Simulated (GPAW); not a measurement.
Crystal: CuO.

```
Cu O
1.0
     0.00000    2.11656    2.11656
     2.11656    0.00000    2.11656
     2.11656    2.11656    0.00000
Cu O
1 1
Direct
  0.02950 0.02810 0.90803
  0.47050 0.47190 0.59197
```

The cell comes from a database or a generator and needn't be the stable form of this composition.

The cell isn't the ideal one: atom 2 moved 0.45 Å.

- Program: GPAW 26.7.0
- Task: relaxation of cell and atoms
- Functional: PBEsol
- Dispersion: D3
- Potentials or basis: PAW data sets generated in the run's folder for this functional
- Cutoff: 800 eV
- Basis: pw
- k mesh: 8 × 8 × 8
- Occupations: fermi-dirac, width 0.1 eV
- Spin: no spin polarisation

At the start: pressure 9.5 GPa; volume 9.48 Å³/atom.

Question: How do energy, volume and symmetry change on relaxing?

Answer: Over 16 steps the energy falls by 221.9 meV/atom and the volume is 9.04 Å³/atom (-4.7 %); space group Fm-3m (No. 225, to 0.05 Å).

The path:
| step | energy change (eV) | largest force (eV/Å) | pressure (GPa) | volume (Å³) |
| --- | --- | --- | --- | --- |
| 1 | 0.0000 | 1.0449 | 9.50 | 18.96 |
| 2 | -0.0466 | 1.0205 | 4.77 | 19.19 |
| 3 | -0.2219 | 0.6882 | -15.15 | 20.27 |
| 4 | -0.2734 | 0.4567 | -17.30 | 20.26 |
| 5 | -0.3647 | 0.3226 | -12.49 | 19.42 |
| 6 | -0.4117 | 0.2432 | -7.52 | 18.80 |
| 7 | -0.4328 | 0.2383 | 1.94 | 17.93 |
| 8 | -0.4367 | 0.0501 | 0.55 | 18.03 |
| 9 | -0.4376 | 0.0449 | 0.10 | 18.07 |
| 10 | -0.4392 | 0.0765 | -0.11 | 18.09 |
| 11 | -0.4412 | 0.1120 | -0.34 | 18.11 |
| 12 | -0.4426 | 0.1105 | -0.31 | 18.11 |
| 13 | -0.4432 | 0.0905 | -0.12 | 18.09 |
| 14 | -0.4435 | 0.0654 | 0.03 | 18.08 |
| 15 | -0.4437 | 0.0296 | 0.09 | 18.07 |
| 16 | -0.4439 | 0.0000 | 0.04 | 18.08 |

Final structure:
```cif
data_structure
_symmetry_space_group_name_H-M 'P 1'
_symmetry_Int_Tables_number 1
_cell_length_a 2.9447
_cell_length_b 2.9458
_cell_length_c 2.9453
_cell_angle_alpha 60.013
_cell_angle_beta 60.036
_cell_angle_gamma 60.036
_cell_volume 18.08
loop_
_atom_site_label
_atom_site_type_symbol
_atom_site_fract_x
_atom_site_fract_y
_atom_site_fract_z
_atom_site_occupancy
Cu1 Cu 0.99994 0.99991 0.00021 1
O1 O 0.50007 0.50010 0.49977 1
```

Caveat: with this Cu data set, volumes or pressures lay over 1.5 % or 2 GPa off other programs in two to four cells of ten; the real-space grid changes only in steps as the cell moves; an odd number of electrons without spin polarisation forces a metal; a magnetic or distorted state may lie lower; the run has no spin polarisation; pairwise dispersion overbinds metals, which lowers pressure and volume.

Cost: the PBEsol+D3 cell relaxation behind this (2 atoms in its input) took 20 min (wall time) on one thread of Intel Xeon Platinum 8488C (Sapphire Rapids). The host was shared, so the time is rough.
